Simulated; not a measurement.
The cell is COD entry 5000222, as deposited and not checked against the literature; nothing was relaxed. The listed cell was then made from it by scaling, straining or moving an atom.

CaF2: DFT, PBEsol, all-electron LAPW, scalar-relativistic. What sets it apart from a plain run of this crystal: equal xx and yy strain of -1 %.

Command: `dft run input.yaml --threads 1 --pin off --max-ram 6144MiB --backend cpu --events-out ev --progress --plain --runs-dir out` The run took 16 s on 1 thread of Arm Neoverse V1 (shared host), peak memory 0.35 GiB.

```yaml
crystal:
  lattice:
    - [0.0, 2.7039375, 2.73125]
    - [2.7039375, 0.0, 2.73125]
    - [2.7039375, 2.7039375, 0.0]
  atoms:
    - { symbol: Ca, position: [0.0, 0.0, 0.0] }
    - { symbol: F, position: [0.25, 0.25, 0.25] }
    - { symbol: F, position: [0.75, 0.75, 0.75] }
kpoints:
  mp_grid: { grid: [8, 8, 8] }
  band_path:
    path:
      - [0.0, 0.0, 0.0]
      - [0.0, 0.5, 0.5]
      - [0.25, 0.75, 0.5]
      - [0.0, 0.5, 0.0]
      - [0.0, 0.0, 0.0]
      - [0.5, 0.5, 0.0]
      - [0.3725125, 0.6274875, 0.0]
      - [-0.3725125, 0.3725125, 0.0]
      - [0.0, 0.0, 0.0]
    npoints: 5
scf:
  occupations: { method: fermi_dirac, width: 0.02 }
hamiltonian:
  xc: pbesol
  pseudopotentials: { kind: all_electron, lapw: { basis_error: 0.001 } }
output:
  forces: true
  stress: true
  eigenvalues: true
```

Output (standing set-up lines are left out):

```
LAPW: plane waves up to 8.318 Å⁻¹, error target 1.0e-3 eV per atom; small_component_spin mean_spin; F in spheres of 1.149 Å, 7 of its electrons in bands, Dirac shells []; Ca in spheres of 1.201 Å, 18 of its electrons in bands, Dirac shells []
Crystal: 3 atoms, lattice volume = 39.938 Å³
Basis set: ecut = 263.5893114251197 eV, 387 PW (Γ), exchange–correlation at level 2
Symmetry: 16 space group operations
Space group: I4/mmm (ITA 139), of the structure as read, at distance tolerance 3.4e-5 Å
k-points: 59 of 512
SCF iter   1: F=—  HF=-23920.483001 eV  |F-HF|=—  |Δ(HF+E_count)|=         —  Δρ=4.66e-2  dr2=1.03e0  ethr=3.23e-3  ⟨swp⟩=2.0  Hψ=7647  notcnv=0
preconditioner: auto → none  [insulator: Δε(μ)=8.786 eV  Ē_g=19.646 eV  σ=0.020 eV  W_gap=1.00  n_scr=14 (ndim 8)  ℏωp=27.6 eV  f_vac=0.000  D(μ)=0.00/eV (n_scr^D=0)  ε∞_Penn≈3.0]
iter 2 solved again at ethr=1.58e-4 eV; its pass at ethr=3.23e-3 eV (dr2=5.06e-2 eV) is discarded
SCF iter   2: F=—  HF=-23919.580616 eV  |F-HF|=—  |Δ(HF+E_count)|=   9.02e-1  Δρ=8.97e-3  dr2=5.07e-2  ethr=1.58e-4  ⟨swp⟩=2.0  Hψ=6800  notcnv=0
SCF iter   3: F=—  HF=-23919.353210 eV  |F-HF|=—  |Δ(HF+E_count)|=   2.27e-1  Δρ=1.02e-2  dr2=5.44e-2  ethr=1.58e-4  ⟨swp⟩=3.0  Hψ=4411  notcnv=0
SCF iter   4: F=—  HF=-23919.365130 eV  |F-HF|=—  |Δ(HF+E_count)|=   1.19e-2  Δρ=1.02e-3  dr2=6.81e-4  ethr=1.58e-4  ⟨swp⟩=3.0  Hψ=3917  notcnv=0
SCF iter   5: F=—  HF=-23919.365768 eV  |F-HF|=—  |Δ(HF+E_count)|=   6.38e-4  Δρ=2.74e-4  dr2=5.02e-5  ethr=2.13e-6  ⟨swp⟩=3.0  Hψ=3958  notcnv=0
SCF iter   6: F=—  HF=-23919.365860 eV  |F-HF|=—  |Δ(HF+E_count)|=   9.18e-5  Δρ=9.26e-5  dr2=5.01e-6  ethr=1.57e-7  ⟨swp⟩=3.0  Hψ=3954  notcnv=0
SCF iter   7: F=—  HF=-23919.365855 eV  |F-HF|=—  |Δ(HF+E_count)|=   4.61e-6  Δρ=2.56e-5  dr2=3.76e-7  ethr=1.57e-8  ⟨swp⟩=2.0  Hψ=3599  notcnv=0
SCF iter   8: F=-23919.365855 eV  HF=-23919.365855 eV  |F-HF|=7.02e-9  |Δ(HF+E_count)|=   3.34e-7  Δρ=2.56e-6  dr2=3.65e-9  ethr=1.17e-9  ⟨swp⟩=2.0  Hψ=3599  notcnv=0
SCF 1 converged in 8 iterations: F = -23919.365855 eV  dr2 = 3.65e-9
NSCF: frozen V_eff on 41 k-points
SCF converged after 8 iterations
Free energy (F): -23919.365855 eV
Harris-Foulkes:  -23919.365855 eV  (|F-HF|=7.02e-9)
Internal energy: -23919.365855 eV  (E = F + TS)
E sigma→0 (E₀):  -23919.365855 eV
Fermi energy:    7.354142 eV
--- Per-component energies (eV) ---
  E_band       = -2887.148790
  E_kinetic    = 24053.400262
  E_xc         = -1513.372917
  E_electrostatic = -46459.393199  (all electrons and nuclei)
  E_smearing   = -0.000000  (= −TS)
  E_closure    = 0.000000  (closes the sum)
  E_atoms      = -23901.477175  (free atoms, spherical and without spin; not in F)
  Σ components = -23919.365855   (vs F -23919.365855, Δ=0.00e0)
  Basis errors (estimates in eV, not in F): energy 4.2e-4 per atom: plane waves 4.0e-4 (2.2e-4 summed), levels above the bands 7.9e-161, relativity 3.4e-8, radial functions 2.2e-5, core shells 8.4e-9; eigenvalues (radial functions only) 4.1e-6; not estimated: angular momenta, meshes, grids; target (lapw.basis_error) 1.0e-3; muffin-tin radii F 1.149 Å, Ca 1.201 Å
--- Forces (eV/Å), atoms counted from 1 ---
  atom   1  Ca     0.00000000    -0.00000000    -0.00000000
  atom   2  F      0.00000000     0.00000000     0.00000000
  atom   3  F      0.00000000     0.00000000     0.00000000
  max |Σ_I F_I| component: 2.78e-17 eV/Å
--- Stress (GPa, compression-positive) ---
        0.130012       0.000000       0.000000
        0.000000       0.130012       0.000000
        0.000000       0.000000      -1.068784
  P = ⅓ Tr σ = -0.2696 GPa (-2.696 kbar)
--- Band table (eV; the first three rows and the last of 59) ---
  k-point 0: bands = ["-398.4658", "-319.1631", "-319.1631", "-319.1623", "-32.0016", "-16.1415", "-15.3233", "-13.0243", "-13.0243", "-13.0218", "1.5131", "1.5131", "1.5383", "3.4157", "3.4863", "3.4863", "10.9414", "12.8943", "12.9607", "15.0805"]
  k-point 1: bands = ["-398.4658", "-319.1631", "-319.1631", "-319.1623", "-31.9959", "-16.1844", "-15.3659", "-13.0311", "-13.0299", "-12.9509", "1.5881", "1.5999", "1.6594", "3.2641", "3.3754", "3.4101", "11.3489", "12.9355", "12.9914", "14.9454"]
  k-point 2: bands = ["-398.4658", "-319.1631", "-319.1631", "-319.1623", "-31.9822", "-16.2574", "-15.5032", "-13.0473", "-13.0472", "-12.7678", "1.7853", "1.7901", "1.9784", "2.8760", "3.1836", "3.2162", "12.2653", "13.0341", "13.0632", "14.6912"]
  k-point 58: bands = ["-398.4658", "-319.1631", "-319.1631", "-319.1623", "-31.9506", "-16.5166", "-15.6351", "-13.1397", "-13.1397", "-12.3007", "0.9135", "2.0289", "2.0289", "3.3616", "3.3616", "3.6859", "11.7996", "13.2658", "13.9086", "14.7021"]
```
